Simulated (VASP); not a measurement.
Here is a VASP 6.6.1 calculation.

File INCAR:

```
SYSTEM = Sn2Ir
PREC = Accurate ; ENCUT = 520
EDIFF = 1E-7 ; ISMEAR = 0
SIGMA = 0.1 ; LREAL = .False.
LASPH = .True. ; NELM = 100
ALGO = Fast ; ISIF = 2
LWAVE = .False. ; LCHARG = .False.
GGA = PE ; NBANDS = 26
```

The input KPOINTS:

```
regular mesh
0
Gamma
  12 12 12
  0 0 0
```

Contents of POSCAR:

```
Sn2Ir
1.0
    0.0000000000      3.2180124576      3.2180124576
    3.2180124576      0.0000000000      3.2180124576
    3.2180124576      3.2180124576      0.0000000000
Sn Ir
2 1
Direct
    0.7500000000      0.7500000000      0.7500000000
    0.2500000000      0.2500000000      0.2500000000
    0.0000000000      0.0000000000      0.0000000000
```

Potentials or basis: VASP PAW PBE potentials, release 64 (Sn_d, Ir).

Launch:

```console
$ cat potpaw_PBE.64/Sn_d/POTCAR potpaw_PBE.64/Ir/POTCAR > POTCAR
$ mpirun -np 1 vasp_std > vasp.out
```

Task: Predict the pressure.

Result: -0.1 GPa.

Task: Estimate the band gap on the k mesh.

Result: None (metal or under the smearing width).

Spin-orbit coupling is left out, which matters for the levels of Ir.

Run time: the PBE single point behind this (3 atoms in its input) took 70 s (wall time) on one MPI rank of Intel Xeon 6975P-C (Granite Rapids). The host was shared with other jobs.
